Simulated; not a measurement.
**YAu: enthalpy under pressure, worked through**

Theory: DFT PBEsol, scalar-relativistic, plane waves, PAW. Run with 420 eV cutoff, 12×12×12 k-mesh, Gaussian smearing of 0.10 eV, no spin polarisation.

Reference structure (relaxed):

```yaml
crystal:
  lattice:
    - [3.54970, 0.00000, 0.00000]
    - [0.00000, 3.54970, 0.00000]
    - [0.00000, 0.00000, 3.54970]
  atoms:
    - { symbol: Y, position: [0.50000, 0.50000, 0.50000] }
    - { symbol: Au, position: [0.00000, 0.00000, 0.00000] }
```

Cell and atoms were relaxed at each target pressure within the start's symmetry (Pm-3m), at zero temperature; other phases can be more stable under pressure. H = E + PV with P the target; E is the free energy at the smearing used, whose derivative the pressure is, per atom and counted from zero pressure. The mesh named is that at zero pressure; some other pressures ran on another.

Spin–orbit coupling is left out, which can shift energies with elements as heavy as these.

```csv
P (GPa),V (Å³/atom),E − E0 (meV),H − H0 (meV)
0,22.364,0.0,0.0
3,21.737,5.5,412.6
8,20.838,35.7,1076.2
15,19.850,105.8,1964.2
30,18.294,319.6,3745.0
60,16.287,867.8,6967.0
```

Problem. Thermodynamics gives dH/dP = V along a relaxed path. Integrate V over P by the trapezoid rule and compare with the computed enthalpies.

Solution. With 1 eV/Å³ = 160.22 GPa, each step adds the mean volume times ΔP / 160.22:
| P (GPa) | ∫V dP (meV) | H − H0 (meV) | difference (meV) |
| --- | --- | --- | --- |
| 3 | 412.9 | 412.6 | 0.3 |
| 8 | 1077.2 | 1076.2 | 1.0 |
| 15 | 1966.1 | 1964.2 | 1.9 |
| 30 | 3751.6 | 3745.0 | 6.6 |
| 60 | 6989.1 | 6967.0 | 22.2 |

V(P) curves upward, so the trapezoid rule runs high; integrating a smooth curve through the same points (P as a polynomial of degree 4 in ln V) puts that excess at about 21.1 meV at 60 GPa, against the 22.2 meV found.

Problem. At 60 GPa, how much of the enthalpy change is stored energy and how much is the PV term?

Solution. E rises by 868 meV/atom and PV is 60 × 16.287 / 160.22 = 6099 meV/atom, so PV makes 88 % of ΔH. So between rival structures at high pressure a small difference in volume can outweigh the difference in energy: 1 % of this volume is worth 61.0 meV/atom at this pressure.

Problem. What bulk modulus do the lowest pressures give?

Solution. From the pressures that the runs reached, -3.00 GPa (23.118 Å³) and 2.92 GPa (21.737 Å³), B = −ΔP/Δln V = 5.92 / 0.0616 = 96 GPa, a mean over that range.

Run times: 7 of the runs behind this (inputs of 2 atoms) took 3.6 to 15 s of wall time each (median 7.8 s), on one thread of Arm Neoverse V2 or Intel Xeon 6975P-C (Granite Rapids). For example: PBEsol cell relaxation, 12 s. Launch command of the longest: `dft run input.yaml --threads 1 --pin off --max-ram 2560MiB --backend cpu --events-out ev --progress --plain --runs-dir out`. The hosts were shared, so the times are rough. The program was a development build.
